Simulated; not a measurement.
# Is this MgTe structure stable?

It was relaxed at this level from a cell as deposited in COD.

Method: DFT PBE, scalar-relativistic, plane waves, PAW. The final run on the 4-atom cell used 420 eV, a Γ-centred 6×6×4 mesh, 0.02 eV smearing and no spin polarisation.

```
CELL_PARAMETERS angstrom
4.60959 0.00000 0.00000
-2.30479 3.99202 0.00000
0.00000 0.00000 7.49727
ATOMIC_POSITIONS crystal
Mg 0.33333 0.66667 0.99671
Mg 0.66667 0.33333 0.49671
Te 0.33333 0.66667 0.37329
Te 0.66667 0.33333 0.87329
```

Formation energies are uncorrected and refer to the elements' standard structures at the same level.

Question: These tests were run: energy against the elements; random kick, then relaxation without symmetry; phonons on a 2×2×1 q mesh. What do they show?

Answer:

```json
{"test": "energy against the elements", "result": "−0.883 eV/atom"}
{"test": "random kick, then relaxation without symmetry", "result": "returns"}
{"test": "phonons on a 2×2×1 q mesh", "result": "no imaginary mode on the mesh"}
```

It fails none of these tests. Competing phases weren't compared here.

These runs have no spin–orbit coupling, which can matter for Te. The reference form of Te is held partly by dispersion forces, which this level lacks. The kick test ran on a coarse mesh. The run for the phonons used a 6×6×4 k mesh.

Wall-clock times, where recorded: PBE single point (4 atoms), 3.5 s; PBE cell relaxation (2 runs, 4 atoms), 8.5 to 22 s each; PBE phonon run, 3.7 min. They ran on one thread of Intel Xeon 6975P-C (Granite Rapids). This isn't a like-for-like benchmark. The hosts were shared with other jobs. The program was a development build.
